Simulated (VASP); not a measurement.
A run of VASP 6.6.1:

INCAR

```
SYSTEM = CsBr
PREC     = Accurate       ! precision mode
ENCUT    = 520            ! plane-wave cutoff, eV
EDIFF    = 1E-7           ! SCF threshold, eV
ISMEAR   = 0              ! smearing method
SIGMA    = 0.1            ! smearing width, eV
LREAL    = .FALSE.        ! projectors in reciprocal space
LASPH    = .TRUE.         ! aspherical terms in the spheres
NELM     = 100            ! most SCF steps
ALGO     = Normal         ! electronic algorithm
ISIF     = 2              ! what is computed and relaxed
LWAVE    = .FALSE.        ! write WAVECAR
LCHARG   = .FALSE.        ! write CHGCAR
MAGMOM   = 0 0 0 0 0 0    ! initial moments
LORBIT   = 11             ! projections on sites
LSORBIT  = .TRUE.         ! spin-orbit coupling
GGA_COMPAT= .FALSE.      
GGA      = PE             ! functional
IVDW     = 4              ! dispersion correction
ICORELEVEL= 1
```

File KPOINTS:

```
regular mesh
0
G
  5 5 5
  0 0 0
```

The input POSCAR:

```
CsBr
1.0
   -0.0479560000      3.7417910000      3.6516550000
    3.6137600000      0.0510230000      3.5526750000
    3.6830480000      3.7121000000     -0.0182660000
Cs Br
1 1
Direct
    0.0000000000      0.0000000000      0.0000000000
    0.5000000000      0.5000000000      0.5000000000
```

Potentials or basis: VASP PAW PBE potentials, release 64 (Cs_sv, Br).

Command:

```sh
$ cat potpaw_PBE.64/Cs_sv/POTCAR potpaw_PBE.64/Br/POTCAR > POTCAR
$ mpirun -np 1 vasp_ncl > vasp.out
```

Hardware: 1 thread of AMD EPYC 9R45 96-Core Processor (Zen 5), with other jobs on the host.

Question: How long does it take, and how much memory?

Answer: It took 3.7 min on 1 thread of AMD EPYC 9R45 96-Core Processor (Zen 5) (shared host), peak memory 0.61 GiB. Counts: scf iterations 15, k points 63.
